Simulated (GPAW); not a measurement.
As in GPAW: the effect of target pressure

The system is As.

```xyz
1
Lattice="2.7037 0.0000 0.0000 0.0000 2.7037 0.0000 0.0000 0.0000 2.7037" Properties=species:S:1:pos:R:3 pbc="T T T"
As    1.3518    1.3518    1.3518
```

This isn't the form of As at room conditions, which is rhombohedral.

Alike in all runs:

| Item | Value |
| --- | --- |
| Program | GPAW 26.7.0 |
| Task | relaxation of cell and atoms |
| Functional | PBEsol |
| Potentials or basis | PAW data sets generated in the run's folder for this functional |
| Cutoff | 600 eV |
| Basis | pw |
| k mesh | 10 × 10 × 10 |
| Occupations | fermi-dirac, width 0.05 eV |
| Spin | no spin polarisation |

Each run relaxes the cell or the atoms first.

```csv
target pressure,target pressure,relaxed volume (Å³/atom)
0 GPa,-,19.43
2 GPa,2 GPa,?
5 GPa,5 GPa,18.52
10 GPa,10 GPa,17.80
20 GPa,20 GPa,16.68
30 GPa,30 GPa,15.77
```

Problem. What does the run with target pressure 2 GPa give?

Solution. Relaxed volume 19.02 Å³/atom.

Worked out: In Murnaghan's law V^(-B') rises as a straight line in P. The other rows fit best with B' = 3.3, V0 = 19.41 Å³/atom and B0 = 101 GPa, which gives 19.04 Å³/atom at 2 GPa, against the run's 19.02.

Caveats: the real-space grid changes only in steps as the cell moves; the volume moved by over 15 % at a fixed basis, so the end points are rough (some runs).

Run times: 6 timed runs behind this (PBEsol cell relaxation) took 16 to 21 s of wall time each (median 21 s), on one thread of Arm Neoverse V1. The hosts were shared, so the times are rough.
